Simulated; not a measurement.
**B13C2: field gradients at two levels of theory**

Cell: a Materials Project structure (computed, not necessarily an observed phase) whose atoms were relaxed with PBE, the cell held.

Space group R-3m:H (No. 166); a = 5.6487, c = 12.0875 Å, γ = 120.00°.

```
site  Wyckoff  site symmetry       x       y       z
  B1       3b            -3m  0.0000  0.0000  0.5000
  B2      18h             .m  0.1618  0.8382  0.6418
  B8      18h             .m  0.8946  0.1054  0.1133
   C       6c             3m  0.0000  0.0000  0.6194
```

One atom of each set is listed; the run and its k-mesh use a cell of 15 atoms with edges of 5.18, 5.18, 5.18 Å.

First run. Method: Kohn–Sham DFT, PBE, plane waves and PAW, scalar-relativistic, 420 eV cutoff, Γ-centred 7×7×7 k-points, Fermi–Dirac smearing 0.05 eV.

```
site  V_zz (10²¹ V/m²)     η
  B1             -5.42  0.00
  B2             -0.57  0.89
  B8             -0.63  0.05
   C             -1.14  0.00
```

Second run. The same atoms and settings, except that the functional is r2SCAN and the cutoff is 500 eV.

**Question.** Given the first result, estimate the second.

**Answer.** 

| site | V_zz | η | change of V_zz |
| --- | --- | --- | --- |
| B1 | -5.55 | 0.00 | -0.13 |
| B2 | -0.58 | 0.90 | -0.01 |
| B8 | -0.64 | 0.02 | -0.01 |
| C | -1.09 | 0.00 | +0.05 |

The largest change of V_zz is on B1, from -5.42 to -5.55. In per cent, |V_zz| changes by +2 on B (all sites that start above 2).

The run finds no gap above 0.1 eV (a metal, or nearly one), so the gradients can move by 10 % or more with the k-mesh.

Time and hardware: of two timed runs behind this (inputs of 15 atoms), the shorter needed 32 s of wall time and the longer 35 s, on one thread of Arm Neoverse V1. Launch command: `dft run input.yaml --threads 1 --pin off --max-ram 2560MiB --backend cpu --events-out ev --progress --plain --runs-dir out`. The hosts were shared with other jobs. The program was a development build.
